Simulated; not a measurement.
## Te2W under changes of volume

One of the cells (25.750 Å³/atom); the others are scaled copies at fixed shape and fractional positions:

```
W Te
1.0
     3.49600    0.00000    0.00000
     0.00000    6.28200    0.00000
     0.00000    0.00000   14.07000
W Te
4 8
Direct
  0.00000 0.90050 0.50000
  0.50000 0.09950 0.00000
  0.50000 0.54140 0.51490
  0.00000 0.45860 0.01490
  0.50000 0.80020 0.36000
  0.00000 0.19980 0.86000
  0.00000 0.85170 0.11070
  0.50000 0.14830 0.61070
  0.50000 0.35590 0.15510
  0.00000 0.64410 0.65510
  0.00000 0.29410 0.40350
  0.50000 0.70590 0.90350
```

- Program: an electronic-structure code
- Functional: LDA
- Potentials or basis: built-in PAW
- Cutoff: 420 eV (not typed: the program's choice for these potentials)
- k mesh: 8 × 5 × 2
- Occupations: fermi-dirac, width 0.05 eV
- Spin: no spin polarisation

| volume (Å³/atom) | energy over the lowest point (meV/atom) | pressure (GPa) | largest force (eV/Å) |
| --- | --- | --- | --- |
| 24.205 | 7.29 | 3.6 | 0.711 |
| 24.720 | 0.00 | 1.0 | 0.324 |
| 25.235 | ? | ? | ? |
| 25.750 | 8.80 | -3.5 | 0.393 |
| 26.265 | 23.25 | -5.4 | 0.692 |
| 26.780 | 43.44 | -7.1 | 0.968 |
| 27.295 | 68.76 | -8.6 | 1.223 |

Question: What does the run at 25.235 Å³/atom give?

Answer: Energy over the lowest point 0.80 meV/atom; pressure -1.4 GPa; largest force 0.204 eV/Å.

Worked out: A Birch-Murnaghan fit of order 3 (a polynomial in V^(-2/3)) to the other rows has its minimum at 24.92 Å³/atom with B0 = V·E''(V) = 116 GPa and B' = 4.5 at fixed shape and positions, which overstates the stiffness. It gives 0.79 meV/atom at 25.235 Å³/atom, against the run's 0.80, and -dE/dV = -1.4 GPa, against -1.4.

Energies are extrapolated to zero smearing.

Caveats: the PAW data sets come from PBE, with cores solved anew for the run's functional, which leaves a small shift of forces and pressure; forces of over 1 eV/Å show positions far from the minimum, so gaps and moduli don't describe the material at rest (some runs).

Run times: 7 timed runs behind this (LDA single point; inputs of 12 atoms) took 53 to 60 s of wall time each (median 58 s), on 2 threads of Arm Neoverse V1. Launch command: `dft run input.yaml --threads 2 --pin off --max-ram 5120MiB --backend cpu --events-out ev --progress --plain --runs-dir out`. The hosts were shared, so the times are rough. The program was a development build.
